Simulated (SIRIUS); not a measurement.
# PbF2 (Fluorocronite) (Fm-3m) in SIRIUS: reference runs

Reference runs on PbF2 (Fluorocronite): the cell as given, then over a range of volumes.

Program: SIRIUS 7.10.0. These are calculated values, not measurements. Logs are shortened: lines on timing, memory, paths and dates and some standing lists are left out, and cuts for length are marked. The log counts tension as positive stress, the text compression.

### 1 Starting point

The structure is cubic, space group Fm-3m (No. 225). Conventional cell: a = 5.927 Å, b = 5.927 Å, c = 5.927 Å, α = 90.00°, β = 90.00°, γ = 90.00°. Pb (site symmetry m-3m) is surrounded by 8 F at 2.57 Å. F (site symmetry -43m) has 4 Pb at 2.57 Å as nearest neighbours.

### 2 Single point, PBEsol

Contents of sirius.json:

```json
{
  "control": {
    "processing_unit": "cpu",
    "verbosity": 2,
    "num_bands_to_print": 22,
    "print_forces": true,
    "print_stress": true
  },
  "parameters": {
    "electronic_structure_method": "pseudopotential",
    "xc_functionals": ["XC_GGA_X_PBE_SOL", "XC_GGA_C_PBE_SOL"],
    "gk_cutoff": 9.2,
    "pw_cutoff": 18.4,
    "ngridk": [8, 8, 8],
    "shiftk": [0, 0, 0],
    "smearing": "fermi_dirac",
    "smearing_width": 0.0018374661,
    "num_bands": 22,
    "num_mag_dims": 0,
    "num_dft_iter": 100,
    "energy_tol": 1e-08,
    "density_tol": 1e-06
  },
  "iterative_solver": {
    "type": "davidson",
    "min_tolerance": 1e-09,
    "tolerance_scale": [0.1, 0.25]
  },
  "mixer": {
    "type": "anderson",
    "beta": 0.7,
    "max_history": 8
  },
  "settings": {
    "tol_ne": 1e-10,
    "pseudo_grid_cutoff": 6.5
  },
  "unit_cell": {
    "lattice_vectors": [
      [0.0, 5.600505726508, 5.600505726508],
      [5.600505726508, 0.0, 5.600505726508],
      [5.600505726508, 5.600505726508, 0.0]
    ],
    "atom_coordinate_units": "lattice",
    "atom_types": ["Pb", "F"],
    "atom_files": {
      "Pb": "Pb.json",
      "F": "F.json"
    },
    "atoms": {
      "Pb": [
        [0.0, 0.0, 0.0]
      ],
      "F": [
        [0.75, 0.75, 0.75],
        [0.25, 0.25, 0.25]
      ]
    }
  }
}
```

Potentials or basis: PseudoDojo 0.4.1 PBEsol standard (scalar relativistic).

The run is started by

```console
$ upf_to_json Pb.upf
$ upf_to_json F.upf
$ OMP_NUM_THREADS=1 sirius.scf --input=sirius.json --output=out.json --task=0
```

The program printed:

```text
[info] SIRIUS version : 7.10.0
[info] number of MPI ranks           : 1
[info] MPI grid                      : 1 1
[info] maximum number of OMP threads : 1
[fft] FFT context for density and potential
[fft] =====================================
[fft]   comm size                             : 1
[fft]   plane wave cutoff                     : 18.4
[fft]   grid size                             : 50 50 50   total : 125000
[fft]   grid limits                           : -24 25   -24 25   -24 25
[fft]   number of G-vectors within the cutoff : 18427
[fft]   local number of G-vectors             : 18427
[fft]   number of G-shells                    : 986
[fft] FFT context for coarse grid
[fft] =====================================
[fft]   comm size                             : 1
[fft]   plane wave cutoff                     : 18.4
[fft]   grid size                             : 50 50 50   total : 125000
[fft]   grid limits                           : -24 25   -24 25   -24 25
[fft]   number of G-vectors within the cutoff : 18427
[fft]   local number of G-vectors             : 18427
[fft]   number of G-shells                    : 986
[unit cell] lattice vectors
[unit cell]   a1 :       0.0000000000      5.6005057265      5.6005057265
[unit cell]   a2 :       5.6005057265      0.0000000000      5.6005057265
[unit cell]   a3 :       5.6005057265      5.6005057265      0.0000000000
[unit cell] reciprocal lattice vectors
[unit cell]   b1 :      -0.5609480299      0.5609480299      0.5609480299
[unit cell]   b2 :       0.5609480299     -0.5609480299      0.5609480299
[unit cell]   b3 :       0.5609480299      0.5609480299     -0.5609480299
[unit cell] unit cell volume :       351.32716609 [a.u.^3]
[unit cell] 1/sqrt(omega)    :         0.05335119
[unit cell] MT volume        :         0.00000000 ( 0.00%)
[unit cell] IT volume        :       351.32716609 (100.00%)
[unit cell] number of atom types : 2
[unit cell] type id : 0 symbol : Pb mt_radius :  16.770000 num_atoms : 1
[unit cell] type id : 1 symbol :  F mt_radius :   8.310000 num_atoms : 2
[unit cell] total number of atoms : 3
[unit cell] number of symmetry classes : 2
[unit cell] number of PAW atoms : 0
[unit cell] atom id  type id  class id             position                      vector_field
[unit cell] ------------------------------------------------------------------------------------------
[unit cell]      0        0        0      0.00000   0.00000   0.00000      0.00000   0.00000   0.00000
[... 337 lines left out ...]
[find] Total energy                   :    -119.47329496 (Ha),    -238.94658991 (Ry)
[find] Free energy (E-TS)             :    -119.47329496 (Ha),    -238.94658991 (Ry)
[find] band gap (eV)                  :       4.31726100
[find] Efermi                         :       0.23365149
[find] iteration : 11, RMS : 4.425041158056e-07, energy difference : -2.136602006431e-10
[find] Hartree energy of density residual : 3.732711068166e-11
[find] bands are converged : false
[find] iterative solver converged : true
[find] converged after 12 SCF iterations!
[find] Charges and magnetic moments
[find] --------------------------------------------------------------------------------
[find] total charge          : 28.000000
[find] Energy
[find] --------------------------------------------------------------------------------
[find] valence_eval_sum               :      -4.34268012
[find] <rho|V^{XC}>                   :     -23.60600149
[find] <rho|E^{XC}>                   :     -30.64780549
[find] <mag|B^{XC}>                   :       0.00000000
[find] <rho|V^{H}>                    :      58.23630967
[find] one-electron contribution      :     -38.97298831 (Ha),     -77.94597661 (Ry)
[find] hartree contribution           :      29.11815484
[find] xc contribution                :     -30.64780549
[find] ewald contribution             :     -78.97064386
[find] PAW contribution               :       0.00000000
[find] smearing (-TS)                 :      -0.00000000
[find] SCF correction                 :      -0.00001213
[find] Total energy                   :    -119.47329496 (Ha),    -238.94658991 (Ry)
[find] Free energy (E-TS)             :    -119.47329496 (Ha),    -238.94658991 (Ry)
[find] band gap (eV)                  :       4.31726100
[find] Efermi                         :       0.23365149
[ground_state] === stress tensor components [kbar] ===
[ground_state] === stress_kin ===
[ground_state] -37287.180597   -0.000000    0.000000
[ground_state]    -0.000000-37287.180597    0.000000
[ground_state]     0.000000    0.000000-37287.180597
[ground_state] === stress_har ===
[ground_state] -8128.089358   -0.000000   -0.000000
[ground_state]    -0.000000-8128.089358    0.000000
[ground_state]    -0.000000    0.000000-8128.089358
[ground_state] === stress_ewald ===
[ground_state] 22043.994669    0.000000    0.000000
[ground_state]     0.00000022043.994669   -0.000000
[ground_state]     0.000000   -0.00000022043.994669
[ground_state] === stress_vloc ===
[ground_state]  4277.606508    0.000000   -0.000000
[ground_state]     0.000000 4277.606508   -0.000000
[ground_state]    -0.000000   -0.000000 4277.606508
[ground_state] === stress_xc ===
[ground_state] -5756.704205   -0.000000    0.000000
[ground_state]    -0.000000-5756.704205    0.000000
[ground_state]     0.000000    0.000000-5756.704205
[ground_state] === stress_core ===
[ground_state] 11814.219434    0.000000   -0.000000
[ground_state]     0.00000011814.219434   -0.000000
[ground_state]    -0.000000   -0.00000011814.219434
[ground_state] === stress_nonloc ===
[ground_state] 13046.495659    0.000000    0.000000
[ground_state]     0.00000013046.495659   -0.000000
[ground_state]     0.000000   -0.00000013046.495659
[ground_state] === stress_us_nl ===
[ground_state] 13046.495659    0.000000    0.000000
[ground_state]     0.00000013046.495659   -0.000000
[ground_state]     0.000000   -0.00000013046.495659
[ground_state] === stress_total ===
[ground_state]    10.342110    0.000000    0.000000
[ground_state]     0.000000   10.342110   -0.000000
[ground_state]     0.000000   -0.000000   10.342110
[ground_state] ==== total Forces in Ha/bohr =====
[ground_state] atom:    0, force:       0.0000000      0.0000000      0.0000000
[ground_state] atom:    1, force:      -0.0000000     -0.0000000     -0.0000000
[ground_state] atom:    2, force:      -0.0000000     -0.0000000     -0.0000000
[ground_state] ==== ultrasoft contribution from Qij =====
[ground_state] atom:    0, force:       0.0000000      0.0000000      0.0000000
[ground_state] atom:    1, force:       0.0000000      0.0000000      0.0000000
[ground_state] atom:    2, force:       0.0000000      0.0000000      0.0000000
[ground_state] ==== non-local contribution from Beta-projector =====
[ground_state] atom:    0, force:       0.0000000      0.0000000      0.0000000
[ground_state] atom:    1, force:      -0.0000000      0.0000000      0.0000000
[ground_state] atom:    2, force:      -0.0000000     -0.0000000     -0.0000000
[ground_state] ==== contribution from local potential =====
[ground_state] atom:    0, force:       0.0000000      0.0000000      0.0000000
[ground_state] atom:    1, force:       0.0000000     -0.0000000     -0.0000000
[ground_state] atom:    2, force:      -0.0000000      0.0000000     -0.0000000
[ground_state] ==== contribution from core density =====
[ground_state] atom:    0, force:       0.0000000      0.0000000      0.0000000
[ground_state] atom:    1, force:       0.0000000      0.0000000      0.0000000
[ground_state] atom:    2, force:       0.0000000      0.0000000      0.0000000
[ground_state] ==== Ewald forces from ions =====
[ground_state] atom:    0, force:       0.0000000      0.0000000      0.0000000
[ground_state] atom:    1, force:       0.0000000      0.0000000      0.0000000
[ground_state] atom:    2, force:       0.0000000      0.0000000      0.0000000
[~DFT_ground_state] local op. applied: 18253
[~DFT_ground_state] evp. work count: 3505.09
[~DFT_ground_state] number of iterative solver steps: 1315
```

Run time: 83 s. Hardware: 1 thread of Arm Neoverse V1, shared host; peak memory 0.47 GiB.

Results:

| Quantity | Value |
| --- | --- |
| Free energy | -3251.0340 eV |
| Pressure | -1.0 GPa |
| Band gap on the k mesh | 4.32 eV |

Caveat: spin-orbit coupling is left out, which as a rule narrows the gap of such compounds by several tenths of an eV. A k mesh can miss the band edges.

### 3 Single point, PBEsol, 16.31 Å³/atom (volume scaled by 0.94)

Edit sirius.json of step 2 so:

```diff
@@ -39,5 +39,5 @@
     "lattice_vectors": [
-      [0.0, 5.600505726508, 5.600505726508],
-      [5.600505726508, 0.0, 5.600505726508],
-      [5.600505726508, 5.600505726508, 0.0]
+      [0.0, 5.486177611553, 5.486177611553],
+      [5.486177611553, 0.0, 5.486177611553],
+      [5.486177611553, 5.486177611553, 0.0]
     ],
```

Potentials or basis: PseudoDojo 0.4.1 PBEsol standard (scalar relativistic).

The run is started by

```console
$ upf_to_json Pb.upf
$ upf_to_json F.upf
$ OMP_NUM_THREADS=1 sirius.scf --input=sirius.json --output=out.json --task=0
```

Wall time 66 s (1 thread of Arm Neoverse V1, shared host); peak memory 0.46 GiB.

Results (log left out):

- Free energy: -3251.0066 eV
- Pressure: 4.1 GPa
- Band gap on the k mesh: 4.29 eV

Caveat: spin-orbit coupling is left out, which as a rule narrows the gap of such compounds by several tenths of an eV.

### 4 Single point, PBEsol, 16.66 Å³/atom (volume scaled by 0.96)

Edit sirius.json of step 3 so:

```diff
@@ -39,5 +39,5 @@
     "lattice_vectors": [
-      [0.0, 5.486177611553, 5.486177611553],
-      [5.486177611553, 0.0, 5.486177611553],
-      [5.486177611553, 5.486177611553, 0.0]
+      [0.0, 5.524813938059, 5.524813938059],
+      [5.524813938059, 0.0, 5.524813938059],
+      [5.524813938059, 5.524813938059, 0.0]
     ],
```

The run is started by

```console
$ upf_to_json Pb.upf
$ upf_to_json F.upf
$ OMP_NUM_THREADS=1 sirius.scf --input=sirius.json --output=out.json --task=0
```

It took 69 s on 1 thread of Arm Neoverse V1, shared host; peak memory 0.4 GiB.

Results (log left out):

* Free energy: -3251.0271 eV
* Pressure: 2.2 GPa
* Band gap on the k mesh: 4.30 eV

Caveat: spin-orbit coupling is left out, which as a rule narrows the gap of such compounds by several tenths of an eV.

[end of part 1 of 2]
